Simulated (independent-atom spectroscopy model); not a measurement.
# PrMg: calculated X-ray and electron spectroscopy data

Density 4.698 g/cm³ (from a cell in the Crystallography Open Database); formula mass 165 g/mol; mass fractions Pr 85.3 %, Mg 14.7 %.

**Photon attenuation.** Computed as the mass-weighted sum of elemental attenuation coefficients from the Elam tables.

| hν (keV) | μ/ρ (cm²/g) | half-value layer (mm) | photo (%) | coherent (%) | incoherent (%) |
| --- | --- | --- | --- | --- | --- |
| 1.73 | 3698 | 0.000399 | 99.8 | 0.2 | 0.0 |
| 5 | 272.7 | 0.00541 | 98.2 | 1.8 | 0.0 |
| 8.048 | 337.5 | 0.00437 | 99.0 | 1.0 | 0.0 |
| 10 | 191.5 | 0.00771 | 98.5 | 1.5 | 0.0 |
| 15 | 65.73 | 0.0224 | 97.1 | 2.8 | 0.1 |
| 50 | 13.68 | 0.108 | 96.6 | 2.6 | 0.8 |
| 52.6 | 12.01 | 0.123 | 96.3 | 2.7 | 1.0 |
| 77.9 | 4.297 | 0.343 | 93.3 | 4.0 | 2.7 |
| 122.1 | 1.336 | 1.10 | 85.9 | 5.8 | 8.3 |
| 200 | 0.4180 | 3.53 | 68.4 | 7.7 | 24.0 |

**Electron-excited X-ray lines.** Simulated for a thin foil from relativistic binary-encounter-Bethe cross sections with tabulated yields, Coster-Kronig feeding and branching; no absorption or detector response. Only a fixed set of main lines is modelled (Kα, Kβ; from Sc Lℓ, Lη, Lα, Lβ1-4,6,15, Lγ1-3; from Gd Mα and Mβ, which are rough), and Siegbahn partners within 80 eV are merged at their weighted mean. Lines under 0.5 % are left out.

Conditions: 100 keV beam, spectrum up to 20 keV.

| energy (keV) | assignment | relative intensity |
| --- | --- | --- |
| 1.254 | Mg Kα1,2 | 88.9 |
| 4.453 | Pr Lℓ | 4.0 |
| 4.929 | Pr Lη | 1.2 |
| 5.031 | Pr Lα1,2 | 100.0 |
| 5.489 | Pr Lβ1 | 43.8 |
| 5.497 | Pr Lβ4 | 6.6 |
| 5.593 | Pr Lβ3 | 10.0 |
| 5.660 | Pr Lβ6 | 0.90 |
| 5.851 | Pr Lβ2,15 | 16.4 |
| 6.327 | Pr Lγ1 | 7.4 |
| 6.610 | Pr Lγ2,3 | 3.9 |

**Electron mean free paths.** Computed with TPP-2M (inelastic) and free-atom Dirac partial waves (elastic, transport); the effective attenuation length for overlayers is L = λ(1 − 0.738 ω) with albedo ω = λ/(λ + λ_tr). The TPP-2M gap parameter is set to 0, which shortens the paths if the solid is an insulator. Both formulas are extrapolated above 2 keV.

TPP-2M valence count per formula unit: 11; free-electron plasmon energy 16.1 eV.

```csv
energy (eV),inelastic λ (nm),elastic (nm),transport (nm),albedo,attenuation length (nm)
300,0.939,0.644,2.60,0.265,0.755
500,1.33,0.838,3.82,0.258,1.08
670,1.64,0.980,5.03,0.246,1.34
1000,2.22,1.22,7.68,0.224,1.85
1900,3.67,1.78,16.7,0.180,3.18
5000,8.10,3.22,62.6,0.115,7.41
8000,12.0,4.38,125,0.087,11.2
10000,14.5,5.06,174,0.077,13.7
```
